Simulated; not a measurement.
# CsI in 6 trial structures

CsI was placed in 6 structures, taken from a database of computed structures, borrowed from other compounds or built from prototypes, and relaxed with PBEsol and then r2SCAN+rVV10 in a PAW code, symmetry kept. Energies are static, from a final single point; gaps are the least over its mesh and special points. Computed values for non-magnetic cells; some structures come from databases, others from prototypes and may be hypothetical.

| start | ends in | volume (Å³/atom) | energy, r2SCAN+rVV10 (meV/atom) | gap, r2SCAN+rVV10 (eV) | shaken (PBEsol) |
| --- | --- | --- | --- | --- | --- |
| CsCl type | Pm-3m | 46.65 | 0 | 4.53 | returns (8 atoms) |
| database cell Fm-3m (2 atoms) | Fm-3m | 56.48 | 41 | 4.45 | returns (8 atoms) |
| BeO type (No. 186) | P6_3/mmc | 71.00 | 134 | 4.15 | returns (8 atoms) |
| BP type (No. 216) | F-43m | 80.10 | 221 | 4.14 | returns (8 atoms) |
| rocksalt | Fm-3m | 56.49 | 41 | 4.45 | returns (8 atoms) |
| wurtzite | P6_3/mmc | 70.97 | 134 | 4.16 | returns (8 atoms) |

Energies count from the lowest cell; the last column tells what a randomly displaced small cell does when relaxed without symmetry, which tests only the distortions that fit it.

Of the symmetric cells the lowest is the one started from CsCl type, which ends in Pm-3m (No. 221), 41 meV an atom below the next (database cell Fm-3m (2 atoms)). Other structures, not tried here, could lie lower.

The start from rocksalt relaxes into the same structure as database cell Fm-3m (2 atoms). The start from wurtzite relaxes into the same structure as BeO type (No. 186).

The cells in order of energy (the first three):
- CsCl type: Pm-3m, 46.65 Å³ an atom. Cs has 8 I at 3.93 Å; I has 8 Cs at 3.93 Å.
- database cell Fm-3m (2 atoms): Fm-3m, 56.48 Å³ an atom. Cs is surrounded by 6 I at 3.84 Å; I is surrounded by 6 Cs at 3.84 Å.
- BeO type (No. 186): P6_3/mmc, 71.00 Å³ an atom. Around Cs lie 5 I at 3.78–3.82 Å; around I lie 5 Cs at 3.78–3.82 Å.

The lowest symmetric cell:
```
Cs I
1.0
     4.53560    0.00000    0.00000
     0.00000    4.53560    0.00000
     0.00000    0.00000    4.53560
Cs I
1 1
Direct
  0.00000 0.00000 0.00000
  0.50000 0.50000 0.50000
```

No spin-orbit coupling is included; it can move band edges with weight on the heavy atoms by tenths of an eV.

Wall times: r2SCAN+rVV10 single point (6 runs, 2 to 4 atoms), 5.6 to 43 s each; r2SCAN+rVV10 relaxation (6 runs, 2 to 4 atoms), 15 s to 2.7 min each; PBEsol relaxation (12 runs, 2 to 8 atoms), 4 s to 5.9 min each. They ran on 2 threads of various Arm Neoverse and Intel Xeon processors. Launch command: `dft run input.yaml --threads 2 --pin off --max-ram 2211MiB --backend cpu --events-out ev --progress --plain --runs-dir out`. The times give a sense of scale, and aren't a controlled comparison. The hosts were shared, so the times are rough. The program was a development build.
